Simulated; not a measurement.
Write the native input for the program that does the following.

| Quantity | Value |
| --- | --- |
| Task | relaxation of cell and atoms |
| Functional | BLYP |
| Dispersion | D3(BJ) |
| Potentials or basis | built-in PAW |
| Cutoff | 420 eV (not typed: the program's choice for these potentials) |
| k mesh | 11 × 11 × 11 |
| Occupations | fermi-dirac, width 0.05 eV |
| Spin | no spin polarisation |

The system is TaP.

```
CELL_PARAMETERS angstrom
-1.66250 1.66250 5.70070
1.66250 -1.66250 5.70070
1.66250 1.66250 -5.70070
ATOMIC_POSITIONS crystal
Ta 0.74958 0.74958 0.00000
Ta 0.49958 0.99958 0.50000
P 0.16642 0.16642 0.00000
P 0.91642 0.41642 0.50000
```

The cell is a database's computed one.

One way to write it, as run:

input.yaml

```yaml
crystal:
  lattice:
    - [-1.6624996, 1.6624996, 5.70069652]
    - [1.6624996, -1.6624996, 5.70069652]
    - [1.6624996, 1.6624996, -5.70069652]
  atoms:
    - { symbol: Ta, position: [0.74958442, 0.74958442, 0.0] }
    - { symbol: Ta, position: [0.49958442, 0.99958442, 0.5] }
    - { symbol: P, position: [0.16641757, 0.16641757, 0.0] }
    - { symbol: P, position: [0.91641757, 0.41641757, 0.5] }
hamiltonian:
  xc: blyp
  pseudopotentials: { kind: paw }
  dispersion: d3bj
kpoints:
  mp_grid: { grid: [11, 11, 11] }
scf:
  occupations: { method: fermi_dirac, width: 0.05 }
output:
  forces: true
  stress: true
  eigenvalues: true
  write_density: true
  write_potential: true
  elf: true
  volumetric_format: npy
relax:
  f_tol: 0.01
  max_steps: 40
  cell: { stress_tol: 0.05 }
```

Potentials or basis: built-in PAW.

The run is started by

```bash
$ dft run input.yaml --threads 2 --pin off --max-ram 5632MiB --backend cpu --events-out ev --progress --plain --runs-dir out
```

Results of the run:

The relaxed volume is 15.43 Å³/atom. The relaxed cell is a = 6.104 Å, b = 6.104 Å, c = 6.104 Å, α = 148.55°, β = 148.55°, γ = 45.08°, the space group after relaxing (to 0.05 Å) is I4_1md (No. 109) and the energy gained by relaxing is 4.5 meV/atom. The ionic steps are 5 and the pressure after relaxing is 0.0 GPa. The band gap on the k mesh is none (metal or under the smearing width).

Caveat: the plane-wave basis is chosen anew once the cell has moved, so the energies of steps on either side of that aren't comparable; pairwise dispersion overbinds metals, which lowers pressure and volume; the PAW data sets come from PBE, with cores solved anew for the run's functional, which leaves a small shift of forces and pressure.

Run time: 35 s on 2 threads of Intel(R) Xeon(R) 6975P-C (Granite Rapids), on a shared host, peak memory 0.57 GiB.
